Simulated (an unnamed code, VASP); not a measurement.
Two plane-wave programs on H4NF

```
CELL_PARAMETERS angstrom
4.21447 2.43323 5.35433
-4.21447 2.43323 5.35433
0.00000 -4.86645 5.35433
ATOMIC_POSITIONS crystal
H 0.80608 0.80608 0.80608
H 0.30608 0.30608 0.30608
H 0.84585 0.62494 0.68211
H 0.62494 0.68211 0.84585
H 0.68211 0.84585 0.62494
H 0.34585 0.18211 0.12494
H 0.18211 0.12494 0.34585
H 0.12494 0.34585 0.18211
H 0.24073 0.65819 0.14749
H 0.65819 0.14749 0.24073
H 0.14749 0.24073 0.65819
H 0.74073 0.64749 0.15819
H 0.64749 0.15819 0.74073
H 0.15819 0.74073 0.64749
H 0.04252 0.60470 0.33980
H 0.60470 0.33980 0.04252
H 0.33980 0.04252 0.60470
H 0.54252 0.83980 0.10470
H 0.83980 0.10470 0.54252
H 0.10470 0.54252 0.83980
H 0.01029 0.78739 0.12102
H 0.78739 0.12102 0.01029
H 0.12102 0.01029 0.78739
H 0.51029 0.62102 0.28739
H 0.62102 0.28739 0.51029
H 0.28739 0.51029 0.62102
H 0.09794 0.82075 0.29995
H 0.82075 0.29995 0.09794
H 0.29995 0.09794 0.82075
H 0.59794 0.79995 0.32075
H 0.79995 0.32075 0.59794
H 0.32075 0.59794 0.79995
N 0.74179 0.74179 0.74179
N 0.24179 0.24179 0.24179
N 0.09744 0.71861 0.22601
N 0.71861 0.22601 0.09744
N 0.22601 0.09744 0.71861
N 0.59744 0.72601 0.21861
N 0.72601 0.21861 0.59744
N 0.21861 0.59744 0.72601
F 0.91831 0.91831 0.91831
F 0.41831 0.41831 0.41831
F 0.96813 0.44371 0.56736
F 0.44371 0.56736 0.96813
F 0.56736 0.96813 0.44371
F 0.46813 0.06736 0.94371
F 0.06736 0.94371 0.46813
F 0.94371 0.46813 0.06736
```

Alike in both runs: task electric field gradients; functional LDA; k mesh 3 × 3 × 3; occupations fermi-dirac, width 0.02 eV; no spin polarisation.

|  | VASP | unnamed code |
| --- | --- | --- |
| version | VASP 6.6.1 | unnamed code |
| potentials or method | VASP PAW LDA potentials, release 64 (H, N, F) | plane-wave PAW, scalar-relativistic |
| plane-wave cutoff (eV) | 520 | 420 |
| valence electrons in the cell | 128 | 128 |

```tsv
	VASP	unnamed code	unnamed code less VASP
gap on the k mesh at the Fermi level (eV)	6.21	6.22	+0.008
pressure (GPa)	0.9	1.0	+0.10
largest component of the traceless stress (GPa)	0.06	0.05	-0.004
rms of the force components (eV/Å)	0.322	0.301	-0.0210
Vzz of the field gradient on the site that differs most (V/Å²)	6.3	7.0	+0.62
```

Atom by atom the forces differ by 0.021 eV/Å (rms over components).

Caveats: an odd mesh through Γ misses points on the zone boundary, where band edges often lie.

Cost of the runs:

|  | VASP | unnamed code |
| --- | --- | --- |
| wall time | not given | 31 s |
| run on | 1 core | 1 thread |
| processor | Intel Xeon 6975P-C (Granite Rapids) | Arm Neoverse V2 |
| launch command | `mpirun -np 1 vasp_std > vasp.out` | `dft run input.yaml --threads 1 --pin off --max-ram 2560MiB --backend cpu --events-out ev --progress --plain --runs-dir out` |

Each time is that of a single run on a host shared with other jobs, which can slow it. A run may also have computed things that aren't shown. The unnamed code was a development build. These times show the scale of the cost.
